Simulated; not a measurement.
Crystal: SbAs.

```
Sb As
1.0
     2.03271    1.17359    3.71659
    -2.03271    1.17359    3.71659
     0.00000   -2.34718    3.71659
Sb As
1 1
Direct
  0.77090 0.77090 0.77090
  0.22910 0.22910 0.22910
```

The cell is a database's computed one.

A run of the program on this cell left the log below. Logs are shortened: lines on timing, memory, paths and dates and some standing lists are left out, and cuts for length are marked.

```text
Warning: RAYON_NUM_THREADS=1 ignored (pool sized by the plan → 1); use --threads N
LAPW: plane waves up to 8.115 Å⁻¹, error target 1.0e-3 eV per atom; small_component_spin mean_spin; As in spheres of 1.323 Å, 23 of its electrons in bands, Dirac shells []; Sb in spheres of 1.406 Å, 23 of its electrons in bands, Dirac shells [] (how accurate: hamiltonian.pseudopotentials.lapw.basis_error, Limitations)
Engine: dft, aarch64-unknown-linux-gnu
Pseudopotentials: kind: all_electron
Pseudopotential: Sb, LAPW, valence charge 23, lapw/all_electron/scalar/gaussian/Sb, Koelling and Harmon's equation, gaussian nucleus
Pseudopotential: As, LAPW, valence charge 23, lapw/all_electron/scalar/gaussian/As, Koelling and Harmon's equation, gaussian nucleus
Functional definition: PBE
  parameter kappa = 0.804
  parameter beta = 0.06672455060314922
  exchange = pbe_x(kappa = kappa, mu = beta*pi^2/3)
  correlation = pbe_c(beta = beta)
Crystal: 2 atoms, lattice volume = 53.197 Å³
Basis set: ecut = 250.90821545393848 eV, 483 PW (Γ), exchange–correlation at level 2
Bands: 28, of which v1, the nominal top of the filled ones, is band 23 counted from 1 (22 counted from 0)
Symmetry: 6 space group operations
Space group: R3m (ITA 160), of the structure as read, at distance tolerance 3.8e-5 Å
k-points: 65 of 512 (time reversal used)
Non-local potential: Sb, projectors of the file, none
Non-local potential: As, projectors of the file, none
Initial density: superposition of atomic densities (chi_scale 0.1, normalization cell, long waves kept (reshape's long-wave potential 0.00 eV rms))
Initial wavefunctions: plane waves of lowest kinetic energy (no species holds an atomic orbital)
Functional: x = pbe(κ = 0.804, μ = 0.2195149727645171), c = pbe(β = 0.06672455060314922)
iter 1 solved again at ethr=6.64e-4 eV; its pass at ethr=1.00e-1 eV (dr2=3.05e-1 eV) is discarded
SCF iter   1: F=—  HF=-237892.202318 eV  |F-HF|=—  |Δ(HF+E_count)|=         —  Δρ=1.93e-2  dr2=3.06e-1  ethr=6.64e-4  ⟨swp⟩=2.3  Hψ=11584  notcnv=0
preconditioner: auto → none  [insulator: Δε(μ)=0.192 eV  Ē_g=10.185 eV  σ=0.025 eV  W_gap=0.50  n_scr=14 (ndim 8)  ℏωp=16.1 eV  f_vac=0.020  D(μ)=0.53/eV (n_scr^D=0)  ε∞_Penn≈3.5]
SCF iter   2: F=—  HF=-237892.154798 eV  |F-HF|=—  |Δ(HF+E_count)|=   4.75e-2  Δρ=8.64e-3  dr2=4.83e-2  ethr=6.64e-4  ⟨swp⟩=2.2  Hψ=5589  notcnv=0  defer=1
SCF iter   3: F=—  HF=-237892.141842 eV  |F-HF|=—  |Δ(HF+E_count)|=   1.30e-2  Δρ=4.70e-3  dr2=1.15e-2  ethr=1.05e-4  ⟨swp⟩=2.0  Hψ=5570  notcnv=0
iter 4 solved again at ethr=2.13e-6 eV; its pass at ethr=2.50e-5 eV (dr2=9.82e-4 eV) is discarded
SCF iter   4: F=—  HF=-237892.142072 eV  |F-HF|=—  |Δ(HF+E_count)|=         —  Δρ=1.45e-3  dr2=9.81e-4  ethr=2.13e-6  ⟨swp⟩=2.0  Hψ=8991  notcnv=0
the basis was enlarged: its passes take 179.5 KiB over the memory plan, 1 of 1 planned eigensolver slots
SCF iter   5: F=—  HF=-237892.141924 eV  |F-HF|=—  |Δ(HF+E_count)|=   1.48e-4  Δρ=2.47e-4  dr2=2.88e-5  ethr=2.13e-6  ⟨swp⟩=2.0  Hψ=5279  notcnv=0
SCF iter   6: F=—  HF=-237892.141935 eV  |F-HF|=—  |Δ(HF+E_count)|=   1.08e-5  Δρ=3.42e-5  dr2=4.52e-7  ethr=6.27e-8  ⟨swp⟩=2.8  Hψ=5329  notcnv=0
SCF iter   7: F=-237892.141935 eV  HF=-237892.141935 eV  |F-HF|=2.35e-8  |Δ(HF+E_count)|=   1.16e-7  Δρ=8.62e-6  dr2=3.63e-8  ethr=9.83e-10  ⟨swp⟩=3.0  Hψ=5466  notcnv=0
SCF 1 converged in 7 iterations: F = -237892.141935 eV  dr2 = 3.63e-8
SCF converged after 7 iterations
Free energy (F): -237892.141935 eV
Harris-Foulkes:  -237892.141935 eV  (|F-HF|=2.35e-8)
Internal energy: -237892.141769 eV  (E = F + TS)
E sigma→0 (E₀):  -237892.141852 eV
Entropy (-TS):   -0.000165 eV (-0.083 meV/atom)
Fermi energy:    11.779292 eV
--- Per-component energies (eV) ---
  E_band       = -2194.665780
  E_kinetic    = 248768.871009
  E_xc         = -6925.289822
  E_electrostatic = -479735.722956  (all electrons and nuclei)
  E_smearing   = -0.000165  (= −TS)
  E_closure    = 0.000000  (closes the sum)
  E_atoms      = -237883.323395  (free atoms, spherical and without spin; not in F)
  Σ components = -237892.141935   (vs F -237892.141935, Δ=0.00e0)
  Basis errors (estimates in eV, not in F): energy 4.3e-4 per atom: plane waves 3.8e-4 (2.2e-4 summed), levels above the bands 0.0e0, relativity 4.4e-8, radial functions 4.4e-5, core shells 1.3e-8; eigenvalues (radial functions only) 1.1e-6; not estimated: angular momenta, meshes, grids; target (lapw.basis_error) 1.0e-3; muffin-tin radii As 1.323 Å, Sb 1.406 Å
--- Forces (eV/Å), atoms counted from 1 ---
  atom   1  Sb     0.00000000    -0.00000000    -0.16114010
  atom   2  As    -0.00000000     0.00000000     0.16111813
  max |Σ_I F_I| component: 2.20e-5 eV/Å
--- Stress (GPa, compression-positive) ---
        1.373677      -0.000000       0.000000
       -0.000000       1.373677      -0.000000
        0.000000      -0.000000       0.711801
  P = ⅓ Tr σ = 1.1531 GPa (11.531 kbar)
--- Band table (eV; the first three rows and the last of 65) ---
  k-point 0: bands = ["-173.8744", "-132.9617", "-117.2512", "-117.2512", "-117.2364", "-85.9403", "-85.9403", "-85.9129", "-24.2889", "-24.2889", "-24.2761", "-24.2761", "-24.2698", "-17.7586", "-17.7586", "-17.7293", "-17.7293", "-17.7227", "-1.9161", "6.1393", "9.4149", "9.8585", "9.8585", "13.5526", "14.5169", "14.5169", "17.7636", "17.7636"]
  k-point 1: bands = ["-173.8744", "-132.9617", "-117.2512", "-117.2512", "-117.2364", "-85.9404", "-85.9403", "-85.9129", "-24.2889", "-24.2888", "-24.2761", "-24.2761", "-24.2697", "-17.7589", "-17.7573", "-17.7298", "-17.7296", "-17.7219", "-1.7371", "5.5413", "9.4526", "9.7652", "9.9174", "13.6261", "14.0922", "14.2461", "16.9514", "17.4860"]
  k-point 2: bands = ["-173.8744", "-132.9617", "-117.2512", "-117.2512", "-117.2364", "-85.9404", "-85.9404", "-85.9129", "-24.2888", "-24.2883", "-24.2760", "-24.2760", "-24.2695", "-17.7598", "-17.7543", "-17.7309", "-17.7305", "-17.7197", "-1.2118", "4.1991", "9.3262", "9.5710", "10.3259", "12.9029", "13.3872", "13.5801", "17.1530", "17.7802"]
  k-point 64: bands = ["-173.8744", "-132.9617", "-117.2512", "-117.2512", "-117.2364", "-85.9403", "-85.9403", "-85.9129", "-24.2888", "-24.2888", "-24.2757", "-24.2757", "-24.2696", "-17.7598", "-17.7598", "-17.7275", "-17.7275", "-17.7211", "-0.7055", "2.4863", "10.1820", "10.1820", "11.0699", "12.3642", "12.3642", "13.1711", "18.8773", "21.2287"]
```

Task: What input gives this log?

Result: Single point with PBE, no spin polarisation. The files as run (others can give the same):

input.yaml
```yaml
crystal:
  lattice:
    - [2.0327141219, 1.1735880455, 3.7165943]
    - [-2.0327141219, 1.1735880455, 3.7165943]
    - [0.0, -2.3471760909, 3.7165943]
  atoms:
    - { symbol: Sb, position: [0.77090159, 0.77090159, 0.77090159] }
    - { symbol: As, position: [0.22910041, 0.22910041, 0.22910041] }
kpoints:
  mp_grid: { grid: [8, 8, 8] }
scf:
  occupations: { method: gaussian, width: 0.025 }
hamiltonian:
  xc: pbe
  pseudopotentials: { kind: all_electron, lapw: { basis_error: 0.001 } }
output:
  forces: true
  stress: true
  eigenvalues: true
```

Potentials or basis: all-electron LAPW, scalar-relativistic.
Run with:
```sh
$ dft run input.yaml --threads 1 --pin off --max-ram 3072MiB --backend cpu --events-out ev --progress --plain --runs-dir out
```

The PBE single point behind this (2 atoms in its input) took 23 s on one thread of Arm Neoverse V2, with a peak memory of 0.36 GiB. The host was shared, and the program was a development build.
